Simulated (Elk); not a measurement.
## LiO: Fourier components of the all-electron density

```yaml
crystal:
  lattice:
    - [2.67161, 0.00000, 0.00000]
    - [0.00000, 2.67161, 0.00000]
    - [0.00000, 0.00000, 2.13188]
  atoms:
    - { symbol: Li, position: [0.00000, 0.00000, 0.00000] }
    - { symbol: O, position: [0.50000, 0.50000, 0.50000] }
```

Atoms are numbered in the order listed.

Structure from Materials Project entry mp-1097030 (possibly hypothetical), not relaxed further.

Method: Elk 11.2.3 with local patches, DFT, PBE, all-electron APW+lo, Dirac cores, scalar-relativistic bands.

Settings: a Γ-centred 12×12×15 k mesh, Fermi–Dirac smearing of 0.0272 eV, R·Kmax = 8 on the mean sphere radius, lmax = 10, no spin polarisation; no run of a second program bears this one out, and levels, gaps and moments can depend on Elk's basis and start.

|F| is in electrons for the cell listed above (2 atoms), for atoms at rest (no thermal factor, no anomalous dispersion); h k l refer to that cell's reciprocal vectors, one member of each set of equal d and |F|.

Q: List the first reflections with d and |F|.

A: 
```tsv
h k l	count	d (Å)	sin θ/λ (1/Å)	F modulus (e)
1 0 0	4	2.6716	0.187	4.17
0 0 1	2	2.1319	0.235	3.62
1 1 0	4	1.8891	0.265	6.15
1 0 -1	8	1.6664	0.300	5.67
1 1 -1	8	1.4139	0.354	2.09
0 2 0	4	1.3358	0.374	4.45
1 -2 0	8	1.1948	0.418	1.56
0 2 1	8	1.1320	0.442	1.51
0 0 2	2	1.0659	0.469	3.74
2 -1 -1	16	1.0423	0.480	3.49
0 1 2	8	0.9900	0.505	1.42
2 -2 0	4	0.9446	0.529	3.10
```

Q: What is F(000)?

A: The number of electrons in the cell, 11.

Run time: the Elk run behind this (2 atoms in its input) took 85 s (wall time) on one thread (processor not recorded).
